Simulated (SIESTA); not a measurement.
Nb2GaC:

```xyz
8
Lattice="3.1497 0.0000 0.0000 -1.5749 2.7278 0.0000 0.0000 0.0000 13.5970" Properties=species:S:1:pos:R:3 pbc="T T T"
Nb    1.5749    0.9093    8.0301
Nb    0.0000    1.8185    5.5669
Nb    0.0000    1.8185    1.2316
Nb    1.5749    0.9093   12.3653
Ga    0.0000    1.8185   10.1977
Ga    1.5749    0.9093    3.3992
C     0.0000    0.0000    6.7985
C     0.0000    0.0000    0.0000
```

The cell comes from a database or a generator and needn't be the stable form of this composition.

* Program: SIESTA 5.4.2
* Task: single point
* Functional: PBEsol
* Potentials or basis: PseudoDojo 0.4 standard (PBEsol files)
* Basis: DZP (energy shift 0.003 Ry; two zetas on semicore shells)
* Grid cutoff: 800 Ry
* Energy shift: 0.003 Ry
* k mesh: 10 × 10 × 2
* Occupations: fermi-dirac, width 0.05 eV
* Spin: no spin polarisation

On this cell: pressure -4.5 GPa; largest force 0.411 eV/Å; band gap on the k mesh none (metal or under the smearing width).

The same run follows on a disturbed copy (atoms moved at random, drawn with an rms of 0.05 Å):

```
Nb Ga C
1.0
     3.14975    0.00000    0.00000
    -1.57487    2.72776    0.00000
     0.00000    0.00000   13.59696
Nb Ga C
4 2 2
Direct
  0.66333 0.32939 0.59088
  0.32806 0.66368 0.40856
  0.33349 0.65462 0.09187
  0.65858 0.33208 0.90753
  0.35114 0.69155 0.75330
  0.64309 0.32142 0.25058
  0.00219 0.99659 0.50444
  0.99388 0.01516 0.99916
```

What changes?

The energy (extrapolated to zero smearing) moves by +18.5 meV/atom; pressure -4.9 GPa; largest force 1.229 eV/Å; band gap on the k mesh none (metal or under the smearing width).

Forces on the atoms (eV/Å):
```
Nb   0.127  0.083  0.125
Nb   0.161 -0.036  1.103
Nb  -0.512  0.600 -0.859
Nb  -0.095  0.389  1.162
Ga  -0.069 -0.182 -0.622
Ga   0.124  0.050 -0.035
C   -0.340  0.019 -0.963
C    0.605 -0.922  0.089
```

Stress tensor (GPa, compression positive):
```
-5.11 -0.28 -0.27
-0.28 -4.31  0.35
-0.27  0.35 -5.37
```

Caveats: the basis of atomic orbitals isn't converged, which shifts pressures, moduli and gaps.

Cost: of two timed runs behind this (PBEsol single point; inputs of 8 atoms), the shorter needed 6.7 min of wall time and the longer 7.4 min, on one thread of Arm Neoverse V2. Launch command: `siesta < Nb2GaC.fdf > Nb2GaC.out 2>&1`. The hosts were shared with other jobs, which can slow a run.
